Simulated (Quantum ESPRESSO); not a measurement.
InTe in Quantum ESPRESSO: convergence with k mesh

Input of the first run (k mesh 1 × 1 × 1); the others differ in this setting and in those tied to it:

pw.in

```
&CONTROL
  calculation = 'scf'
  prefix = 'pwscf'
  outdir = './tmp'
  pseudo_dir = './pseudo'
  tprnfor = .true.
  tstress = .true.
  disk_io = 'nowf'
/
&SYSTEM
  ibrav = 0
  nat = 2
  ntyp = 2
  ecutwfc = 45
  ecutrho = 360
  nbnd = 16
  occupations = 'smearing'
  smearing = 'fd'
  degauss = 0.00734986
/
&ELECTRONS
  conv_thr = 4d-10
  electron_maxstep = 120
  mixing_beta = 0.5
/
ATOMIC_SPECIES
Te   127.6000 te_pbesol_v1.uspp.F.UPF
In   114.8180 in_pbesol_v1.4.uspp.F.UPF
CELL_PARAMETERS angstrom
   0.0000000000    3.0800000000    3.0800000000
   3.0800000000    0.0000000000    3.0800000000
   3.0800000000    3.0800000000    0.0000000000
ATOMIC_POSITIONS crystal
Te     0.5000000000    0.5000000000    0.5000000000
In     0.0000000000    0.0000000000    0.0000000000
K_POINTS automatic
1 1 1 0 0 0
```

Potentials or basis: GBRV 1.5 PBEsol.

Launch:

```sh
$ OMP_NUM_THREADS=1 pw.x -in pw.in > pw.out
```

Hardware: 1 thread of Arm Neoverse V1 (shared host).

```csv
k mesh,"energy less the tightest run, at zero smearing (meV/atom)",pressure (GPa),SCF cycles,CPU time (s),peak memory (GiB)
1 × 1 × 1,4595.83,48.74,10,8.7,0.19
2 × 2 × 2,340.52,5.85,9,9.1,0.19
4 × 4 × 4,-31.28,-0.96,9,11,0.19
5 × 5 × 5,36.50,-0.67,9,13,0.19
6 × 6 × 6,28.32,-0.53,9,15,0.19
7 × 7 × 7,25.43,-0.33,9,18,0.2
8 × 8 × 8,10.83,-0.43,9,23,0.2
10 × 10 × 10,-0.52,-0.58,9,33,0.21
11 × 11 × 11,0.00,-0.59,9,38,0.21
```

Against the tightest run, the energy stays within 1 meV/atom from 10 × 10 × 10 on; the pressure stays within 0.1 GPa from 10 × 10 × 10 on. Meshes of other sizes hit other points, so gaps and Fermi surfaces needn't settle smoothly. The tightest run that finished is the yardstick and may itself not be fully converged.

The run has no spin-orbit coupling, so splittings on Te are missing.

Quantum ESPRESSO was version 7.5.
